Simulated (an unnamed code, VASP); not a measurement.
# Two plane-wave programs on SbPt

```
CELL_PARAMETERS angstrom
4.17422 0.00000 0.00000
-2.08711 3.61498 0.00000
0.00000 0.00000 5.54198
ATOMIC_POSITIONS crystal
Pt 0.00000 0.00000 0.50000
Pt 0.00000 0.00000 0.00000
Sb 0.66667 0.33333 0.75000
Sb 0.33333 0.66667 0.25000
```

Alike in both runs: task single point; functional PBEsol; k mesh 8 × 8 × 5; occupations fermi-dirac, width 0.05 eV; no spin polarisation.

|  | VASP | unnamed code |
| --- | --- | --- |
| version | VASP 6.6.1 | unnamed code |
| potentials or method | VASP PAW PBE potentials, release 64 (Pt, Sb) | unnamed-code PAW |
| plane-wave cutoff (eV) | 520 | 420 |
| valence electrons in the cell | 30 | 66 |

|  | VASP | unnamed code | unnamed code less VASP |
| --- | --- | --- | --- |
| gap on the k mesh at the Fermi level (eV) | none | none | - |
| pressure (GPa) | -2.1 | -1.9 | +0.22 |
| largest component of the traceless stress (GPa) | 0.88 | 0.87 | -0.009 |

A gap of «none» marks a metal or a gap that the smearing closes. The two sets of potentials don't hold the same shells in valence.

Caveats: the PAW data sets were made with another functional, which shifts forces and pressure a little (VASP); the PAW data sets come from PBE, with cores solved anew for the run's functional, which leaves a small shift of forces and pressure (unnamed code). Spin-orbit coupling is left out, which matters for the levels of Pt, Sb.

Cost of the runs:

|  | VASP | unnamed code |
| --- | --- | --- |
| wall time | not given | 3.8 s |
| run on | 1 core | 2 threads |
| processor | Intel Xeon Platinum 8375C (Ice Lake) | Arm Neoverse V1 |
| launch command | `mpirun -np 1 vasp_std > vasp.out` | `dft run input.yaml --threads 2 --pin off --max-ram 5632MiB --backend cpu --events-out ev --progress --plain --runs-dir out` |

Each time is that of a single run on a shared host, so it is rough. A time includes anything else that the run computed. The unnamed code was a development build.
